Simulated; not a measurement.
TlCl:

```
CELL_PARAMETERS angstrom
3.83400 0.00000 0.00000
0.00000 3.83400 0.00000
0.00000 0.00000 3.83400
ATOMIC_POSITIONS crystal
Tl 0.00000 0.00000 0.00000
Cl 0.50000 0.50000 0.50000
```

Base run:

```yaml
Program: an electronic-structure code
Functional: PBE
Potentials_or_basis: all-electron PAW datasets made for the crystal
Cutoff: 240 eV (chosen from the basis error)
k_mesh: 6 × 6 × 6
Occupations: fermi-dirac, width 0.05 eV
Spin: no spin polarisation
```

Its results: band gap on the k mesh 2.07 eV, direct; pressure 1.3 GPa.

Question: The run is repeated on the same cell with these changes: functional from PBE to HSE06; cutoff from 240 eV (chosen from the basis error) to 270 eV (chosen from the basis error). What comes out?

Answer: Band gap on the k mesh 2.83 eV, direct; pressure 1.0 GPa.

HSE06 gives the wider gap, since exact exchange removes part of the self-interaction.

Caveats: spin-orbit coupling is left out, which as a rule narrows the gap of such compounds by several tenths of an eV.

A k mesh can miss the band edges.

The runs don't all hold the same shells in valence.

Cost: one of the runs behind this, the PBE single point (2 atoms in its input), took 2.8 s on one thread of Intel Xeon 6975P-C (Granite Rapids), with a peak memory of 0.4 GiB. The host was shared, and the program was a development build.
